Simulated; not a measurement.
The calculation used an electronic-structure code, DFT PBEsol, scalar-relativistic, plane waves, PAW.

Settings: cutoff 420 eV, Γ-centred mesh 14×14×14 on the computed 2-atom cell, Gaussian smearing of 0.05 eV; no spin polarisation.

```
Zn O
1.0
     0.00000    2.16944    2.16944
     2.16944    0.00000    2.16944
     2.16944    2.16944    0.00000
Zn O
1 1
Direct
  0.00000 0.00000 0.00000
  0.52074 0.52074 0.47926
```

Q: Is this geometry at equilibrium? Which atom feels the largest force?

A: It isn't. Atom 1 (Zn) feels (0.00, 0.00, 0.16) eV/Å, 0.157 eV/Å in size, and symmetry-related atoms feel the same size.

Q: Give all forces and the stress.

A:
| atom | Fx | Fy | Fz |
| --- | --- | --- | --- |
| Zn1 | 0.000 | 0.000 | 0.157 |
| O2 | 0.000 | 0.000 | -0.157 |
Stress (GPa, compression positive):
```
-8.65  0.00  0.00
 0.00 -8.65  0.00
 0.00  0.00 -6.72
```

This rock-salt form isn't the usual stable structure of the compound.

Cost: the PBEsol single point behind this (2 atoms in its input) took 15 s of wall time on one thread (processor not recorded). Command: `dft run input.yaml --threads 1 --pin off --max-ram 1331MiB --backend cpu --events-out ev --progress --plain --runs-dir out`. The program was a development build.
